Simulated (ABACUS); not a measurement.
# TiSeS (P3m1) in ABACUS: reference runs

Aim: a first look at TiSeS with PBE, on the cell as given and on a disturbed one.

All numbers are computed with ABACUS 3.10.1; they aren't measurements. Logs are shortened: lines on timing, memory, paths and dates and some standing lists are left out, and cuts for length are marked.

## (1) Starting point

Symmetry: P3m1, No. 156, trigonal system. The conventional cell has a = 3.488 Å, b = 3.488 Å, c = 6.182 Å, α = 90.00°, β = 90.00°, γ = 120.00°. Around Se (site symmetry 3m) lie 3 Ti at 2.57 Å. Around Ti (site symmetry 3m) lie 3 S at 2.41 Å and 3 Se at 2.57 Å. S (site symmetry 3m) has 3 Ti at 2.41 Å as nearest neighbours.

The cell comes from a database or a generator and needn't be the stable form of this composition.

## (2) Single point, PBE

Input file INPUT:

```
INPUT_PARAMETERS
suffix              TiSeS
calculation         scf
basis_type          pw
pseudo_dir          ./
symmetry            1
dft_functional      pbe
ecutwfc             87
pseudo_rcut         10
nspin               1
nbands              21
ks_solver           dav
smearing_method     fd
smearing_sigma      0.00367493
scf_thr             1e-08
scf_nmax            100
mixing_type         broyden
mixing_beta         0.7
cal_force           1
cal_stress          1
out_chg             1
out_pot             2
out_elf             1
```

Input file STRU:

```
ATOMIC_SPECIES
Se 78.9710 Se.upf
Ti 47.8670 Ti.upf
S 32.0600 S.upf

LATTICE_CONSTANT
1.8897261246

LATTICE_VECTORS
3.4882679803 0.0000000000 0.0000000000
-1.7441339901 3.0209286861 0.0000000000
0.0000000000 0.0000000000 6.1818937500

ATOMIC_POSITIONS
Direct

Se
0.0
1
0.6666666667 0.3333333333 0.2432106800 1 1 1

Ti
0.0
1
0.3333333333 0.6666666667 0.9859768000 1 1 1

S
0.0
1
0.0000000000 0.0000000000 0.7708135100 1 1 1
```

Input file KPT:

```
K_POINTS
0
Gamma
9 9 5 0 0 0
```

Potentials or basis: PseudoDojo NC SR 0.4.1 PBE standard, plane waves.

Started as:

```console
> OMP_NUM_THREADS=1 mpirun -np 4 abacus > log
```

running log:

```text
ABACUS v3.10.1

               Atomic-orbital Based Ab-initio Computation at UStc

 ------------------------------------------------------------------------------------

 READING GENERAL INFORMATION
                           global_out_dir = OUT.TiSeS/
                           global_in_card = INPUT
                               pseudo_dir = ./
                              orbital_dir =
                                    DSIZE = 4
                                    GSIZE = 1

 READING UNITCELL INFORMATION
                                    ntype = 3
                  lattice constant (Bohr) = 1.88973
              lattice constant (Angstrom) = 1

 READING ATOM TYPE 1
                               atom label = Se
                      L=0, number of zeta = 1
                      L=1, number of zeta = 1
                      L=2, number of zeta = 1
             number of atom for this type = 1

 READING ATOM TYPE 2
                               atom label = Ti
                      L=0, number of zeta = 1
                      L=1, number of zeta = 1
                      L=2, number of zeta = 1
             number of atom for this type = 1

 READING ATOM TYPE 3
                               atom label = S
                      L=0, number of zeta = 1
                      L=1, number of zeta = 1
                      L=2, number of zeta = 1
             number of atom for this type = 1

                        TOTAL ATOM NUMBER = 3
DIRECT COORDINATES
    atom                   x                   y                   z     mag                  vx                  vy                  vz
taud_Se1            0.6666666667        0.3333333333        0.2432106800  0.0000        0.0000000000        0.0000000000        0.0000000000
taud_Ti1            0.3333333333        0.6666666667        0.9859768000  0.0000        0.0000000000        0.0000000000        0.0000000000
taud_S1            0.0000000000        0.0000000000        0.7708135100  0.0000        0.0000000000        0.0000000000        0.0000000000

                          Volume (Bohr^3) = 439.611
                             Volume (A^3) = 65.1435

 Lattice vectors: (Cartesian coordinate: in unit of a_0)
             +3.48827                  +0                  +0
             -1.74413            +3.02093                  +0
                   +0                  +0            +6.18189
 Reciprocal vectors: (Cartesian coordinate: in unit of 2 pi/a_0)
            +0.286675           +0.165512                  -0
                   -0           +0.331024                  -0
                   +0                  -0           +0.161763
 The esolver type has been set to : ksdft_pw

                PAO radial cut off (Bohr) = 10

 Read in pseudopotential file is Se.upf
                     pseudopotential type = NC
          exchange-correlation functional = PBE
                 nonlocal core correction = 1
                        valence electrons = 16
                                     lmax = 2
                           number of zeta = 3
                     number of projectors = 6
                           L of projector = 0
[... 5 lines left out ...]
                PAO radial cut off (Bohr) = 10

 Read in pseudopotential file is Ti.upf
                     pseudopotential type = NC
          exchange-correlation functional = PBE
                 nonlocal core correction = 1
                        valence electrons = 12
                                     lmax = 2
                           number of zeta = 4
                     number of projectors = 6
                           L of projector = 0
[... 5 lines left out ...]
                PAO radial cut off (Bohr) = 10

 Read in pseudopotential file is S.upf
                     pseudopotential type = NC
          exchange-correlation functional = PBE
                 nonlocal core correction = 1
                        valence electrons = 6
                                     lmax = 2
                           number of zeta = 2
                     number of projectors = 6
                           L of projector = 0
                           L of projector = 0
                           L of projector = 1
                           L of projector = 1
                           L of projector = 2
                           L of projector = 2
     initial pseudo atomic orbital number = 23

 SETUP THE ELECTRONS NUMBER
            electron number of element Se = 16
      total electron number of element Se = 16
            electron number of element Ti = 12
      total electron number of element Ti = 12
             electron number of element S = 6
       total electron number of element S = 6
            AUTOSET number of electrons:  = 34
                           occupied bands = 17
                                   NBANDS = 21
                                   NLOCAL = 27

%%%%%%%%%%%%%%%%%%%%%%%%%%%%%%%%%%%%%%%%%%%%%%%%%%%%%%%%%%%%%%%%%%%%%%%%%%%%%%%%%%%%%%%%%%%%%%%%%%%%%%%%%%
 Warning: the number of valence electrons in pseudopotential > 6 for Se: [Ar] 3d10 4s2 4p4
 Warning: the number of valence electrons in pseudopotential > 4 for Ti: [Ar] 3d2 4s2
 Pseudopotentials with additional electrons can yield (more) accurate outcomes, but may be less efficient.
 If you're confident that your chosen pseudopotential is appropriate, you can safely ignore this warning.
%%%%%%%%%%%%%%%%%%%%%%%%%%%%%%%%%%%%%%%%%%%%%%%%%%%%%%%%%%%%%%%%%%%%%%%%%%%%%%%%%%%%%%%%%%%%%%%%%%%%%%%%%%

 SETUP THE PLANE WAVE BASIS
 energy cutoff for charge/potential (unit:Ry) = 348
            fft grid for charge/potential = [ 40, 40, 72 ]
                        fft grid division = [ 1, 1, 1 ]
        big fft grid for charge/potential = [ 40, 40, 72 ]
                                     nbxx = 28800
                                     nrxx = 28800

 SETUP PLANE WAVES FOR CHARGE/POTENTIAL
                    number of plane waves = 48159
[... 50 lines left out ...]
                                       C4 = 0
                                       C6 = 0
                                       S1 = 3
                                       S3 = 0
                                       S4 = 0
                                       S6 = 0
                              POINT GROUP = C_3v
                                       C2 = 0
                                       C3 = 2
                                       C4 = 0
                                       C6 = 0
                                       S1 = 3
                                       S3 = 0
                                       S4 = 0
                                       S6 = 0
               POINT GROUP IN SPACE GROUP = C_3v

 SETUP K-POINTS
                                    nspin = 1
                   Input type of k points = Monkhorst-Pack(Gamma)
                                   nkstot = 405
                       right hand lattice = 1
(for reciprocal lattice: )
                             BRAVAIS TYPE = 4
                     BRAVAIS LATTICE NAME = 04. Hexagonal cell
                                    ibrav = 4
                       right hand lattice = 1
(for k-lattice: )
                             BRAVAIS TYPE = 4
                     BRAVAIS LATTICE NAME = 04. Hexagonal cell
                                    ibrav = 4
                       right hand lattice = 1
                        ROTATION MATRICES = 24
                               nkstot_ibz = 50
K-POINTS REDUCTION ACCORDING TO SYMMETRY
     IBZ    DIRECT_X    DIRECT_Y    DIRECT_Z  WEIGHT  ibz2bz
       1  0.00000000  0.00000000  0.00000000  0.0025       0
       2 -0.11111111  0.11111111  0.00000000  0.0148       1
       3 -0.22222222  0.22222222  0.00000000  0.0148       2
       4 -0.33333333  0.33333333  0.00000000  0.0148       3
       5 -0.44444444  0.44444444  0.00000000  0.0148       4
       6 -0.11111111  0.22222222  0.00000000  0.0148      10
[... 22 lines left out ...]
      29  0.44444444  0.33333333  0.20000000  0.0296     102
      30  0.33333333  0.44444444  0.20000000  0.0296     103
[... 20 further k points ...]

                               nkstot now = 50
[... K-POINTS DIRECT COORDINATES: 50 rows ...]

           k-point number in this process = 50
       minimum distributed K point number = 50
[... stars of the k points ...]

[... K-POINTS CARTESIAN COORDINATES: 50 rows ...]

[... K-POINTS DIRECT COORDINATES: 50 rows ...]

 SETUP PLANE WAVES FOR WAVE FUNCTIONS
     energy cutoff for wavefunc (unit:Ry) = 87
              fft grid for wave functions = [ 40, 40, 72 ]
                    number of plane waves = 7909
                         number of sticks = 313

 PARALLEL PW FOR WAVE FUNCTIONS
     PROC   COLUMNS(POT)             PW
        1             78           1976
        2             78           1976
        3             78           1978
        4             79           1979
 --------------- sum -------------------
        4            313           7909

 SETUP NONLOCAL PSEUDOPOTENTIALS IN PLANE WAVE BASIS
 Se non-local projectors:
 projector 1 L=0
 projector 2 L=0
 projector 3 L=1
 projector 4 L=1
 projector 5 L=2
 projector 6 L=2
 Ti non-local projectors:
 projector 1 L=0
 projector 2 L=0
 projector 3 L=1
 projector 4 L=1
 projector 5 L=2
 projector 6 L=2
 S non-local projectors:
 projector 1 L=0
 projector 2 L=0
 projector 3 L=1
 projector 4 L=1
 projector 5 L=2
 projector 6 L=2
      TOTAL NUMBER OF NONLOCAL PROJECTORS = 54

 Init Non-Local PseudoPotential table :
 Init Non-Local-Pseudopotential done.

                                     npwx = 1592

 Make real space PAO into reciprocal space.
       max mesh points in Pseudopotential = 1001
     dq(describe PAO in reciprocal space) = 0.01
                                    max q = 1124

 number of pseudo atomic orbitals for Se is 3
WARNING: norm of atomic wavefunction # 3 of atomic type Se is 0.999991, renormalized

 number of pseudo atomic orbitals for Ti is 4
WARNING: norm of atomic wavefunction # 3 of atomic type Ti is 0.999984, renormalized
WARNING: norm of atomic wavefunction # 4 of atomic type Ti is 0.999619, renormalized

 number of pseudo atomic orbitals for S is 2
WARNING: norm of atomic wavefunction # 2 of atomic type S is 0.999996, renormalized

 -------------------------------------------
 SELF-CONSISTENT
 -------------------------------------------
                                 init_chg = atomic

 PW ALGORITHM --------------- ION=   1  ELEC=   1--------------------------------
 Notice: Threshold on eigenvalues was too large.
 hsover_error=0.34 > DRHO=0.203421
 Origin diag ethr = 0.01
 New diag ethr = 0.000598297

 Density error is 0.205294282757
                          Error Threshold = 0.000598296961876
----------------------------------------------------------
     Energy           Rydberg                 eV
----------------------------------------------------------
 E_KohnSham     -383.4399320194      -5216.9679161964
 E_Harris       -384.6552550020      -5233.5032336705
 E_Fermi        0.6038954226         8.2164187432
----------------------------------------------------------
[... 99 lines left out ...]
 Density error is 3.50064153209e-09
                          Error Threshold = 4.57147484942e-11
----------------------------------------------------------
     Energy           Rydberg                 eV
----------------------------------------------------------
 E_KohnSham     -383.5251592993      -5218.1274928279
 E_KS(sigma->0) -383.5249757780      -5218.1249958928
 E_Harris       -383.5248571950      -5218.1233824876
 E_band         -43.8699977880       -596.8819411648
 E_one_elec     -245.1210138343      -3335.0424876832
 E_Hartree      130.4006936142       1774.1924563049
 E_xc           -72.2149984834       -982.5354604360
 E_Ewald        -196.5894735532      -2674.7370071433
 E_entropy(-TS) -0.0003670426        -0.0049938704
 E_descf        0.0000000000         0.0000000000
 E_exx          0.0000000000         0.0000000000
 E_Fermi        0.6040318609         8.2182750822
----------------------------------------------------------

 charge density convergence is achieved
 final etot is -5218.1274928 eV
 EFERMI = 8.2182750822 eV
The vacuum level is 13.118097507 eV

 STATE ENERGY(eV) AND OCCUPATIONS    NSPIN == 1
 1/50 kpoint (Cartesian) = 0.0000 0.0000 0.0000 (1491 pws)
       1       -49.4961     0.00493827
       2       -39.0673     0.00493827
       3       -39.0673     0.00493827
       4       -39.0280     0.00493827
       5       -39.0280     0.00493827
       6       -39.0094     0.00493827
[... 128 lines left out ...]
      20        9.60973    2.43041e-14
      21        11.2230    2.36103e-28

[... levels at 44 further k points ...]

------------------------------------------------------------------------------------------
 TOTAL-FORCE (eV/Angstrom)
------------------------------------------------------------------------------------------
                       Se1         0.0000000000         0.0000000000         0.2587700783
                       Ti1         0.0000000000         0.0000000000        -0.1636149112
                        S1         0.0000000000         0.0000000000        -0.0951551671
------------------------------------------------------------------------------------------

----------------------------------------------------------------
 TOTAL-STRESS (KBAR)
----------------------------------------------------------------
         1.2092598997        -0.0000000000         0.0000000000
        -0.0000000000         1.2092598997         0.0000000000
         0.0000000000        -0.0000000000        18.8874536212
----------------------------------------------------------------
 TOTAL-PRESSURE: 7.101991 KBAR

 --------------------------------------------
 !FINAL_ETOT_IS -5218.1274928279453889 eV
 --------------------------------------------
```

Wall time 17 s (4 MPI ranks of AMD EPYC 9R45 (Zen 5), shared host); peak memory 0.4 GiB.

What came out:

* Free energy: -5218.1275 eV
* Pressure: 0.7 GPa
* Largest force: 0.259 eV/Å
* Band gap on the k mesh: none (metal or under the smearing width)

Forces in eV/Å, atoms in the order of the input:
```
Se   0.000  0.000  0.259
Ti   0.000  0.000 -0.164
S    0.000  0.000 -0.095
```

Caveat: this functional lacks dispersion, which binds the layers, so the pressure and a relaxed spacing across them are unreliable.

(Part 1 of 2 ends here.)
